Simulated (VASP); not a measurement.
# Density of states at the Fermi level: which cutoff ENCUT (eV) is enough?

VASP 6.6.1, density of states at the Fermi level. Wanted: states at the Fermi level within 5 %; Fermi level on the dense mesh within 0.02 eV.

For each material the setting was tightened step by step while the others stayed fixed. A value counts as enough if it and every tighter one keep the quantity within half of the tolerance of the tightest run.

In 6 of the 6 series the Fermi level on the dense mesh asks for a tighter value than the states at the Fermi level.

| Material | Functional | States at the Fermi level: cutoff ENCUT (eV) | Fermi level on the dense mesh: cutoff ENCUT (eV) |
|---|---|---|---|
| Cu (Fm-3m) | PBE | ≤ 250 | 300 |
| Ru (P6_3/mmc) | PBE | ≤ 250 | 350 |
| Fe (Im-3m) | PBE | ≤ 250 | 300 |
| AlCo (Pm-3m) | PBE | ≤ 300 | 400 |
| Nb (Im-3m) | PBEsol | ≤ 300 | 400 |
| AlCo (Pm-3m) | LDA | ≤ 300 | 400 |

A ≤ means that even the loosest run tried was enough; a > means that the value before the tightest run was still off, so the need isn't settled.

Cost: 6 timed runs behind this needed 6.1 to 19 min of wall time each (median 12 min), on 2 MPI ranks of various Intel Xeon processors. The hosts were shared, so the times are rough.
